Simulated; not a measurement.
Input, command and steps of a relaxation.

```yaml
crystal:
  lattice:
    - [3.1748801369, 3.1748801369, 0.0]
    - [-3.1748801369, 3.1748801369, 0.0]
    - [0.0, 0.0, 6.0538491155]
  atoms:
    - { symbol: "Y", position: [0.0, 0.0, 0.0] }
    - { symbol: "Y", position: [0.5, 0.5, 0.5] }
    - { symbol: Te, position: [0.5, 0.5, 0.0] }
    - { symbol: Te, position: [0.0, 0.0, 0.5] }
basis:
  ecutwfc: 500
kpoints:
  mp_grid: { grid: [12, 12, 8] }
hamiltonian:
  xc: r2scan
scf:
  occupations: { method: gaussian, width: 0.1 }
output:
  forces: true
  stress: true
  eigenvalues: true
relax:
  adjacent_minimum: "off"
  f_tol: 0.008
  max_steps: 40
  cell: { stress_tol: 0.015, fix: [a, b, gamma] }
```

```bash
dft run input.yaml --threads 1 --pin off --max-ram 2560MiB --backend cpu --events-out ev --progress --plain --runs-dir out
```

These are results of DFT r2SCAN, scalar-relativistic, plane waves, PAW, not measurements.

Of 5 frames 4 are shown, positions in Å and forces in eV/Å; the SCF threshold varies from step to step. Steps run on the plane waves of an earlier cell, with a Pulay correction in the pressure. The basis is chosen afresh for the last frame, the zero of the energies, and at times for earlier ones too; energy and pressure can step there, also at an unchanged geometry. Where two frames share a geometry here, they differ by under 2 meV/atom and 0.3 GPa.

```xyz
4
Lattice="3.1749 3.1749 0.0000 -3.1749 3.1749 0.0000 0.0000 0.0000 6.0538" Properties=species:S:1:pos:R:3:forces:R:3 pbc="T T T" step=1 free_energy_over_end_meV_per_atom=2.16 pressure_GPa=-2.09
Y     0.0000    0.0000    0.0000    0.0000    0.0000    0.0000
Y     0.0000    3.1749    3.0269    0.0000    0.0000    0.0000
Te    0.0000    3.1749    0.0000    0.0000    0.0000    0.0000
Te    0.0000    0.0000    3.0269    0.0000    0.0000    0.0000
4
Lattice="3.1749 3.1749 0.0000 -3.1749 3.1749 0.0000 0.0000 0.0000 6.1711" Properties=species:S:1:pos:R:3:forces:R:3 pbc="T T T" step=2 free_energy_over_end_meV_per_atom=1.01 pressure_GPa=-3.34
Y     0.0000    0.0000    0.0000    0.0000    0.0000    0.0000
Y     0.0000    3.1749    3.0855    0.0000    0.0000    0.0000
Te    0.0000    3.1749    0.0000    0.0000    0.0000    0.0000
Te    0.0000    0.0000    3.0855    0.0000    0.0000    0.0000
4
Lattice="3.1749 3.1749 0.0000 -3.1749 3.1749 0.0000 0.0000 0.0000 6.1273" Properties=species:S:1:pos:R:3:forces:R:3 pbc="T T T" step=3 free_energy_over_end_meV_per_atom=0.07 pressure_GPa=-2.90
Y     0.0000    0.0000    0.0000    0.0000    0.0000    0.0000
Y     0.0000    3.1749    3.0637    0.0000    0.0000    0.0000
Te    0.0000    3.1749    0.0000    0.0000    0.0000    0.0000
Te    0.0000    0.0000    3.0637    0.0000    0.0000    0.0000
4
Lattice="3.1749 3.1749 0.0000 -3.1749 3.1749 0.0000 0.0000 0.0000 6.1235" Properties=species:S:1:pos:R:3:forces:R:3 pbc="T T T" step=5 free_energy_over_end_meV_per_atom=0.00 pressure_GPa=-2.86
Y     0.0000    0.0000    0.0000    0.0000    0.0000    0.0000
Y     0.0000    3.1749    3.0617    0.0000    0.0000    0.0000
Te    0.0000    3.1749    0.0000    0.0000    0.0000    0.0000
Te    0.0000    0.0000    3.0617    0.0000    0.0000    0.0000
```

Time: 6.2 min on 1 thread of Arm Neoverse V1 (shared host), peak memory 0.96 GiB.